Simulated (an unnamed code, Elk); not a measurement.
**Mn L2,3-edge absorption of MnAu**

```xyz
2
Lattice="3.1887 0.0000 0.0000 0.0000 3.1887 0.0000 0.0000 0.0000 3.3099" Properties=species:S:1:pos:R:3 pbc="T T T"
Mn    1.5944    1.5944    1.6549
Au    0.0000    0.0000    0.0000
```

Atom numbers follow the list: Mn1, Au2.

The conventional cell has a = 3.189 Å, b = 3.189 Å, c = 3.310 Å, α = 90.00°, β = 90.00°, γ = 90.00°. Around Mn (atom 1) lie 8 Au at 2.80 Å and 4 Mn at 3.19 Å. Au (atom 2) is surrounded by 8 Mn at 2.80 Å and 4 Au at 3.19 Å.

Structure from Materials Project entry mp-12675 (possibly hypothetical), not relaxed further.

Runs of this kind can end on a higher state of the open shell or of the magnetic order, so this needn't be the ground state of the method.

Method: DFT, PBE, all-electron APW+lo, Dirac cores, scalar-relativistic bands with second-variational spin-orbit coupling in Elk 11.2.3 with local patches.

Settings: a Γ-centred 9×9×9 k mesh, Fermi–Dirac smearing of 0.272 eV, R·Kmax = 8 on the mean sphere radius, lmax = 10, spin-polarised from start moments Mn1 up, magnetisation along z, ending with a spin moment of 4.06 μB in the cell; the unnamed code's LAPW agrees with Elk's plain run of this crystal in finding no gap and within 0.2 μB a magnetic atom in the moment (where the two part, Elk's levels and gaps are left out); Elk's second-variational spin–orbit coupling lacks p1/2 local orbitals, so p splittings of heavy atoms come out low, by 10 to 20 %.

The Mn 2p shell is put among the bands by a local orbital, and Im ε is summed over dipole transitions between independent particles: no core hole and no many-body shifts, Lorentzian width 0.27 eV, then smoothed by a Gaussian of σ = 0.45 eV. The mean is that of the xx, yy and zz components. Energies count from the threshold (the core level to the lowest empty state), 619 eV on the Kohn–Sham scale; measured edges lie higher. Transitions from the deeper spin–orbit partner start 10.8 eV higher, and overlap the range shown. Heights depend on the basis, and the smearing of the occupations adds weight just under the threshold. Peak positions grow less certain, by 1 to 2 eV, past some 12 eV over an onset, and fine ripples come from the finite k mesh.

Intensity scaled to 100 at the maximum of the mean:

| E − threshold (eV) | mean |
| --- | --- |
| -1.5 | 4 |
| -0.8 | 7 |
| -0.2 | 18 |
| 0.4 | 44 |
| 1.0 | 79 |
| 1.7 | 100 |
| 2.3 | 89 |
| 2.9 | 61 |
| 3.6 | 37 |
| 4.2 | 25 |
| 4.8 | 20 |
| 5.4 | 18 |
| 6.1 | 15 |
| 6.7 | 13 |
| 7.3 | 12 |
| 7.9 | 12 |
| 8.6 | 11 |
| 9.2 | 12 |
| 9.8 | 13 |
| 10.5 | 18 |
| 11.1 | 30 |
| 11.7 | 44 |
| 12.3 | 52 |
| 13.0 | 47 |
| 13.6 | 34 |
| 14.2 | 25 |
| 14.8 | 19 |
| 15.5 | 16 |
| 16.1 | 14 |
| 16.7 | 12 |
| 17.4 | 11 |
| 18.0 | 11 |

(1) List the distinct peaks of the mean spectrum (prominence of 5 units or more within this range), on the full energy grid.

## Answers

(1) 1.8 eV (100), 12.3 eV (52).

Wall time of the runs with 2 atoms in the input: unnamed code, 2.2 min on one thread of Arm Neoverse V2. Some hosts were shared, and the unnamed code was a development build.
